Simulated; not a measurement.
Runs of the program on CaSi2. Symmetry: P-3m1, No. 164, trigonal system. The conventional cell has a = 3.850 Å, b = 3.850 Å, c = 5.200 Å, α = 90.00°, β = 90.00°, γ = 120.00°. Ca (site symmetry -3m) has 6 Si at 3.04 Å as nearest neighbours. Si (site symmetry 3m) is surrounded by 3 Si at 2.45 Å. Measurements of this composition are mostly on another form, of space group No. 166.

| task | level | cell | points for each segment of the path | gap on the mesh (eV) | pressure (GPa) | relaxed volume (Å³/atom) | largest force (eV/Å) |
| --- | --- | --- | --- | --- | --- | --- | --- |
| band structure | PBEsol | as given | 14 | none | -3.1 | - | 0.87 |
| relaxation of cell and atoms | LDA | relaxed | - | - | 0.0 | (b) | - |
| band structure | LDA | as given | 14 | none | (a) | - | 0.84 |
| relaxation of cell and atoms | PBEsol | relaxed | - | - | 0.0 | 20.81 | - |

Alike in all rows: potentials or basis built-in PAW; no spin polarisation; k mesh 8 × 8 × 5; cutoff (eV) 420; smearing fermi-dirac 0.05 eV.

Task: Fill in the values left out.

Result: (a) -4.8; (b) 20.14.

Caveats: the PAW data sets come from PBE, with cores solved anew for the run's functional, which leaves a small shift of forces and pressure; the plane-wave basis is chosen anew once the cell has moved, so the energies of steps on either side of that aren't comparable (some runs).

A gap of «none» marks a metal or a gap under the smearing width.

Runs at the PBE level aren't shown here.

Wall-clock times with 3 atoms in the input: LDA band structure, 1.5 s; PBEsol band structure, 1.5 s; LDA cell relaxation, 3.2 s; PBEsol cell relaxation, 3.5 s. They ran on 2 threads of Intel Xeon 6975P-C (Granite Rapids). Launch command: `dft run input.yaml --threads 2 --pin off --max-ram 5632MiB --backend cpu --events-out ev --progress --plain --runs-dir out`. Each time covers all that its run computed. The hosts were shared, and the program was a development build.
